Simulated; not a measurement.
## TiP: the effect of target pressure

Crystal: TiP.

```
Ti P
1.0
     4.23391    0.00000    0.00000
    -2.11696    3.66667    0.00000
     0.00000    0.00000    4.87092
Ti P
2 2
Direct
  0.33333 0.66667 0.25000
  0.66667 0.33333 0.75000
  0.66667 0.33333 0.25000
  0.33333 0.66667 0.75000
```

The cell comes from a database or a generator and needn't be the stable form of this composition.

Alike in all runs:

| Item | Value |
| --- | --- |
| Program | unnamed code |
| Task | relaxation of cell and atoms |
| Functional | r2SCAN |
| Potentials or basis | built-in PAW |
| Cutoff | 500 eV (not typed: the program's choice for these potentials) |
| k mesh | 7 × 7 × 6 |
| Occupations | fermi-dirac, width 0.05 eV |
| Spin | no spin polarisation |

Each run relaxes the cell or the atoms first.

| target pressure | relaxed volume (Å³/atom) |
| --- | --- |
| 0 GPa | 18.77 |
| 2 GPa | 18.45 |
| 5 GPa | 18.01 |
| 10 GPa | ? |
| 20 GPa | 16.35 |
| 30 GPa | 15.55 |

Task: What does the run with target pressure 10 GPa give?

Result: Relaxed volume 17.37 Å³/atom.

Worked out: In Murnaghan's law V^(-B') rises as a straight line in P. The other rows fit best with B' = 3.5, V0 = 18.77 Å³/atom and B0 = 113 GPa, which gives 17.37 Å³/atom at 10 GPa, against the run's 17.37.

Caveats: the plane-wave basis is chosen anew once the cell has moved, so the energies of steps on either side of that aren't comparable; the PAW data sets come from PBE, with cores solved anew for the run's functional, which leaves a small shift of forces and pressure; the volume moved by over 15 % (some runs).

Time and hardware: 6 timed runs behind this (r2SCAN cell relaxation; inputs of 4 atoms) took 11 to 17 s of wall time each (median 13 s), on 2 threads of Intel Xeon Platinum 8488C (Sapphire Rapids). Launch command: `dft run input.yaml --threads 2 --pin off --max-ram 5632MiB --backend cpu --events-out ev --progress --plain --runs-dir out`. The hosts were shared, and the program was a development build.
